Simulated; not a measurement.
## Ti2Ag under changes of volume

One of the cells (17.095 Å³/atom); the others are scaled copies at fixed shape and fractional positions:

```
CELL_PARAMETERS angstrom
-1.47266 1.47266 5.91196
1.47266 -1.47266 5.91196
1.47266 1.47266 -5.91196
ATOMIC_POSITIONS crystal
Ag 0.00000 0.00000 0.00000
Ti 0.67151 0.67151 0.00000
Ti 0.32849 0.32849 0.00000
```

The cell comes from a database or a generator and needn't be the stable form of this composition.

| Quantity | Value |
| --- | --- |
| Program | unnamed code |
| Functional | r2SCAN |
| Potentials or basis | all-electron LAPW, scalar-relativistic |
| Cutoff | 218 eV (chosen from the basis error) |
| Basis error allowed | 0.002 eV/atom |
| k mesh | 13 × 13 × 13 |
| Occupations | fermi-dirac, width 0.05 eV |
| Spin | no spin polarisation |

| volume (Å³/atom) | energy over the lowest point (meV/atom) | pressure (GPa) | largest force (eV/Å) |
| --- | --- | --- | --- |
| 16.070 | 25.83 | 8.6 | 0.160 |
| 16.412 | 10.96 | 5.4 | 0.115 |
| 16.753 | 2.58 | 2.5 | 0.069 |
| 17.095 | 0.00 | -0.1 | 0.024 |
| 17.437 | 2.72 | -2.4 | 0.022 |
| 17.779 | ? | ? | ? |
| 18.121 | 21.90 | -6.4 | 0.113 |

What does the run at 17.779 Å³/atom give?

Energy over the lowest point 10.17 meV/atom; pressure -4.5 GPa; largest force 0.068 eV/Å.

Worked out: A Birch-Murnaghan fit of order 3 (a polynomial in V^(-2/3)) to the other rows has its minimum at 17.08 Å³/atom with B0 = V·E''(V) = 124 GPa and B' = 4.2 at fixed shape and positions, which overstates the stiffness. It gives 10.16 meV/atom at 17.779 Å³/atom, against the run's 10.17, and -dE/dV = -4.5 GPa, against -4.5.

Energies are extrapolated to zero smearing.

Run times: 7 timed runs behind this (r2SCAN single point; inputs of 3 atoms) took 30 to 37 s of wall time each (median 34 s), on 2 threads of Intel Xeon Platinum 8488C (Sapphire Rapids). Launch command: `dft run input.yaml --threads 2 --pin off --max-ram 8192MiB --backend cpu --events-out ev --progress --plain --runs-dir out`. The hosts were shared with other jobs. The program was a development build.
